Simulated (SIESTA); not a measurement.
Crystal: TiO.

```
Ti O
1.0
     4.66008   -2.06688    0.00000
     4.66008    2.06688    0.00000
    -1.75662    0.00000    5.57801
Ti O
5 5
Cartesian
  -0.8783 0.0000 2.7890
  2.8723 0.0000 0.9937
  4.6912 0.0000 4.5843
  2.1331 0.0000 3.7475
  5.4305 0.0000 1.8305
  1.0154 0.0000 1.9336
  6.5481 0.0000 3.6444
  0.1877 0.0000 4.6344
  7.3758 0.0000 0.9436
  4.6601 0.0000 0.0000
```

The cell is a database's computed one.

* Program: SIESTA 5.4.2
* Task: single point
* Functional: PBEsol
* Potentials or basis: PseudoDojo 0.4 standard (PBEsol files)
* Basis: DZP (energy shift 0.003 Ry; two zetas on semicore shells)
* Grid cutoff: 800 Ry
* Energy shift: 0.003 Ry
* k mesh: 7 × 7 × 5
* Occupations: fermi-dirac, width 0.05 eV
* Spin: no spin polarisation

On this cell: pressure -2.9 GPa; largest force 0.542 eV/Å; band gap on the k mesh none (metal or under the smearing width).

The same run follows on a disturbed copy (atoms moved at random, drawn with an rms of 0.05 Å):

```
Ti O
1.0
     4.66008   -2.06688    0.00000
     4.66008    2.06688    0.00000
    -1.75662    0.00000    5.57801
Ti O
5 5
Cartesian
  -0.8589 -0.0276 2.7722
  2.8786 0.0061 1.0014
  4.6633 0.0148 4.6309
  2.1243 -0.0095 3.7975
  5.4073 0.0063 1.8677
  1.0432 0.0293 1.9532
  6.5274 0.0202 3.6173
  0.2277 0.0247 4.6556
  7.3852 0.0074 0.9505
  4.6780 -0.0196 0.0538
```

**Question.** What changes?

**Answer.** The energy (extrapolated to zero smearing) moves by +11.2 meV/atom; pressure -1.8 GPa; largest force 0.969 eV/Å; band gap on the k mesh none (metal or under the smearing width).

Forces in eV/Å, atoms in the order of the input:
```
Ti  -0.273  0.403  0.493
Ti  -0.338 -0.005 -0.055
Ti   0.814 -0.020 -0.234
Ti  -0.177  0.266 -0.433
Ti   0.962  0.099  0.055
O   -0.247 -0.370  0.089
O    0.335 -0.292  0.450
O   -0.589 -0.168 -0.127
O   -0.099  0.005  0.244
O   -0.386  0.080 -0.482
```

Stress tensor (GPa, compression positive):
```
-1.64 -0.02  0.78
-0.02 -2.26  0.14
 0.78  0.14 -1.57
```

Caveats: the basis of atomic orbitals isn't converged, which shifts pressures, moduli and gaps; semilocal functionals often make such compounds metallic where correlation or magnetic order opens a gap, which also shifts bond lengths.

Run times: of two timed runs behind this (PBEsol single point; inputs of 10 atoms), the shorter took 6.5 min of wall time and the longer 7.3 min, on one thread of Arm Neoverse V1. Launch command of the longer: `siesta < TiO.fdf > TiO.out 2>&1`. The hosts were shared with other jobs.
